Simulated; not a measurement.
# TiS2 (CdI2 type): how the settings move a single-point run

Aim: see which settings change the result for TiS2 (CdI2 type), by how much, and at what cost.

Program: an electronic-structure code. Level of theory: reference: DFT r2SCAN, scalar-relativistic, plane waves, PAW. These are calculated values, not measurements.

1 further run of the same task is left out (it didn't finish). Runs told in other sessions of the task aren't counted.

### Step 1. The starting structure

Symmetry: P-3m1, No. 164, trigonal system. Conventional cell: a = 3.425 Å, b = 3.425 Å, c = 5.966 Å, α = 90.00°, β = 90.00°, γ = 120.00°. Ti (site symmetry -3m) is surrounded by 6 S at 2.42 Å. S (site symmetry 3m) is surrounded by 3 Ti at 2.42 Å.

Structure file:

```xyz
3
Lattice="3.4249 0.0000 0.0000 -1.7125 2.9661 0.0000 0.0000 0.0000 5.9663" Properties=species:S:1:pos:R:3 pbc="T T T"
Ti    0.0000    0.0000    0.0000
S     0.0000    1.9774    1.4017
S     1.7125    0.9887    4.5646
```

### Step 2. The reference run

Contents of input.yaml:

```yaml
crystal:
  lattice:
    - [3.4249410175, 0.0, 0.0]
    - [-1.7124705087, 2.9660859276, 0.0]
    - [0.0, 0.0, 5.9663178022]
  atoms:
    - { symbol: Ti, position: [0.0, 0.0, 0.0] }
    - { symbol: S, position: [0.3333333333, 0.6666666667, 0.2349302421] }
    - { symbol: S, position: [0.6666666667, 0.3333333333, 0.7650697579] }
basis:
  ecutwfc: 500
  ecutrho_ratio: 4
kpoints:
  mp_grid: { grid: [12, 12, 6] }
  band_path:
    path:
      - [[0.0, 0.0, 0.0], [0.5, 0.0, 0.0], [0.33333333, 0.33333333, 0.0], [0.0, 0.0, 0.0], [0.0, 0.0, 0.5], [0.5, 0.0, 0.5], [0.33333333, 0.33333333, 0.5], [0.0, 0.0, 0.5]]
      - [[0.5, 0.0, 0.5], [0.5, 0.0, 0.0]]
      - [[0.33333333, 0.33333333, 0.5], [0.33333333, 0.33333333, 0.0]]
    npoints: 14
hamiltonian:
  xc: r2scan
scf:
  occupations: { method: gaussian, width: 0.05 }
  n_extra_bands: 12
output:
  forces: true
  stress: true
  eigenvalues: true
  populations: true
  dos: { projected: true, de: 0.02, nscf_kmesh: { grid: [18, 18, 9] } }
  bader: true
  write_density: true
  write_potential: true
  elf: true
  volumetric_format: npy
```

Run with:

```sh
$ dft run input.yaml --threads 4 --pin off --max-ram 7168MiB --backend cpu --events-out ev --progress --plain --runs-dir out
```

### Step 3. Changed: xc pbesol, hubbard.sites [{species: Ti, l: d, u_eff: 4.0}], hubbard.double_counting fll, eigensolver.kind davidson

Contents of input.yaml:

```yaml
crystal:
  lattice:
    - [3.424941017489, -2.886750767612e-11, 0.0]
    - [-1.71247050872, 2.966085927624, 0.0]
    - [0.0, 0.0, 5.9663178022]
  atoms:
    - { symbol: Ti, position: [0.0, 0.0, 0.0] }
    - { symbol: S, position: [0.3333333333333, 0.6666666666667, 0.2349302421] }
    - { symbol: S, position: [0.6666666666667, 0.3333333333333, 0.7650697579] }
basis:
  ecutwfc: 500
  ecutrho_ratio: 4
kpoints:
  mp_grid: { grid: [12, 12, 6] }
hamiltonian:
  xc: pbesol
  hubbard: { sites: [{ species: Ti, l: d, u_eff: 4.0 }], double_counting: fll }
scf:
  occupations: { method: gaussian, width: 0.05 }
  eigensolver: { kind: davidson }
output:
  forces: true
  stress: true
  write_density: true
  write_potential: true
  elf: true
  volumetric_format: npy
```

### Step 4. Changed: ecutwfc 250 eV

Contents of input.yaml:

```yaml
crystal:
  lattice:
    - [3.424941017489, -2.886750767612e-11, 0.0]
    - [-1.71247050872, 2.966085927624, 0.0]
    - [0.0, 0.0, 5.9663178022]
  atoms:
    - { symbol: Ti, position: [0.0, 0.0, 0.0] }
    - { symbol: S, position: [0.3333333333333, 0.6666666666667, 0.2349302421] }
    - { symbol: S, position: [0.6666666666667, 0.3333333333333, 0.7650697579] }
basis:
  ecutwfc: "250 eV"
  ecutrho_ratio: 4
kpoints:
  mp_grid: { grid: [12, 12, 6] }
hamiltonian:
  xc: r2scan
scf:
  occupations: { method: gaussian, width: 0.05 }
output:
  forces: true
  stress: true
  write_density: true
  write_potential: true
  elf: true
  volumetric_format: npy
```

### Step 5. Changed: mp_grid.grid [15, 15, 8], xc lda

Contents of input.yaml:

```yaml
crystal:
  lattice:
    - [3.424941017489, -2.886750767612e-11, 0.0]
    - [-1.71247050872, 2.966085927624, 0.0]
    - [0.0, 0.0, 5.9663178022]
  atoms:
    - { symbol: Ti, position: [0.0, 0.0, 0.0] }
    - { symbol: S, position: [0.3333333333333, 0.6666666666667, 0.2349302421] }
    - { symbol: S, position: [0.6666666666667, 0.3333333333333, 0.7650697579] }
basis:
  ecutwfc: 500
  ecutrho_ratio: 4
kpoints:
  mp_grid: { grid: [15, 15, 8] }
hamiltonian:
  xc: lda
scf:
  occupations: { method: gaussian, width: 0.05 }
output:
  forces: true
  stress: true
```

### Step 6. Variant: ecutwfc 400 eV, mp_grid.grid [4, 4, 2], lower_state_search light

Contents of input.yaml:

```yaml
crystal:
  lattice:
    - [3.424941017489, -2.886750767612e-11, 0.0]
    - [-1.71247050872, 2.966085927624, 0.0]
    - [0.0, 0.0, 5.9663178022]
  atoms:
    - { symbol: Ti, position: [0.0, 0.0, 0.0] }
    - { symbol: S, position: [0.3333333333333, 0.6666666666667, 0.2349302421] }
    - { symbol: S, position: [0.6666666666667, 0.3333333333333, 0.7650697579] }
basis:
  ecutwfc: "400 eV"
  ecutrho_ratio: 4
kpoints:
  mp_grid: { grid: [4, 4, 2] }
hamiltonian:
  xc: r2scan
scf:
  occupations: { method: gaussian, width: 0.05 }
  lower_state_search: light
output:
  forces: true
  stress: true
```

Before running it: what results should come out? Wanted: for each run, ending; energy change; pressure; gap; force.

**Answer**, as computed:

| run | ending | energy change | pressure (GPa) | gap (eV) | force (eV/Å) | cycles | time |
| --- | --- | --- | --- | --- | --- | --- | --- |
| reference | converged | 0 | 0.0 | 0.22 | 0.00 | 8 | 21 s |
| 1: xc pbesol, hubbard.sites [{species: Ti, l: d, u_eff: 4.0}], hubbard.double_counting fll, eigensolver.kind davidson | converged | not comparable | 0.9 | 0.54 | 0.11 | 11 | 4.1 s |
| 2: ecutwfc 250 eV | converged | +370.4 meV/atom | 0.9 | 0.22 | 0.06 | 10 | 2.3 s |
| 3: mp_grid.grid [15, 15, 8], xc lda | converged | not comparable | -5.5 | 0.00 | 0.25 | 8 | 3.6 s |
| 4: ecutwfc 400 eV, mp_grid.grid [4, 4, 2], lower_state_search light | converged | +43.5 meV/atom | 0.8 | 0.14 | 0.05 | 8 | 0.76 s |

Times don't compare one to one where runs were asked for different outputs or read a saved state (see the inputs); cycles may leave out searches for a lower state.

Residual by cycle in the longest SCF loop of each run; runs are numbered as in the table. The quantity is the density residual dr2, in eV.

| cycle | reference | run 1 | run 2 | run 3 | run 4 |
| --- | --- | --- | --- | --- | --- |
| 1 | 0.475 | 2.85 | 0.899 | 0.0374 | 0.625 |
| 2 | 3.83 | 2.9 | 8.41 | 0.00809 | 6.65 |
| 3 | 0.0727 | 1.47 | 0.25 | 0.00401 | 0.148 |
| 4 | 0.00175 | 0.186 | 0.0135 | 1.5e-4 | 3.2e-4 |
| 5 | 2.7e-4 | 0.00415 | 0.00287 | 1.2e-5 | 3.5e-5 |
| 6 | 1.6e-5 | 0.00136 | 5.1e-5 | 5.9e-6 | 2.2e-6 |
| 7 | 1.3e-6 | 1.1e-4 | 1.7e-5 | 3.9e-7 | 2.0e-6 |
| 8 | 8.0e-9 | 8.5e-6 | 4.1e-7 | 8.2e-9 | 8.4e-8 |
| 9 | - | 7.3e-7 | 1.4e-7 | - | - |
| 10 | - | 1.8e-7 | 4.4e-11 | - | - |
| 11 | - | 9.6e-8 | - | - | - |

Of the converged runs whose energies compare with the reference's, «ecutwfc 250 eV» moves the energy most (+370.4 meV/atom) and «ecutwfc 400 eV, mp_grid.grid [4, 4, 2], lower_state_search light» least (+43.5 meV/atom). Runs 2 and 4 ran under the cutoff that the potentials recommend, as the log warns, so basis error is mixed into their values. A changed U is a change of model: its shifts are not errors of convergence.

**Sources of the measured values.**

Spectroscopic ellipsometry on a bulk crystal at room temperature gives peaks in the in-plane ε₂ near 1.1, 1.5, 1.9 and 3.2 eV, attributed to optical transitions; the upper two may each contain two peaks [1]. They are to be compared with maxima in a calculated ε₂, not with a band gap. Electron–hole attraction shifts spectral weight below its position in an independent-particle calculation.

Powder X-ray diffraction on pristine commercial material gives a stacking period of about 5.69 Å from the 001 reflection [3]. With one layer per cell, this spacing equals c. Thermal expansion makes c at room temperature longer than the static value, by roughly a few hundredths of an ångström. TiS₂ is also known to take up excess titanium between its layers, which alters the spacing.

X-ray photoelectron spectroscopy on powder sintered at 660 °C and washed with carbon disulfide gives Ti 2p binding energies of 458.8 eV (2p3/2) and 464.6 eV (2p1/2), which the authors assign to Ti⁴⁺ [2]. The first is unusually high for the disulfide, where this line usually lies roughly 2 to 3 eV lower, and is close to the TiO₂ value. Surface oxidation is a likely cause, so both energies are doubtful as references for bulk TiS₂.

Sources

[1] "Near-infrared optical properties and proposed phase-change usefulness of transition metal disulfides" (2019, arXiv:1905.09740)
[2] "TiS2 as an Advanced Conversion Electrode for Sodium‐Ion Batteries with Ultra‐High Capacity and Long‐Cycle Life" (2018, doi:10.1002/advs.201801021)
[3] "Long-Term Stability of TiS2–Alkylamine Hybrid Materials" (2022, doi:10.3390/ma15238297)

Time and hardware: 5 timed runs behind this (inputs of 3 atoms) took 0.76 to 21 s of wall time each (median 3.6 s), on 4 threads of Arm Neoverse V1. For example: r2SCAN single point, 21 s. The hosts were shared, so the times are rough. The program was a development build.
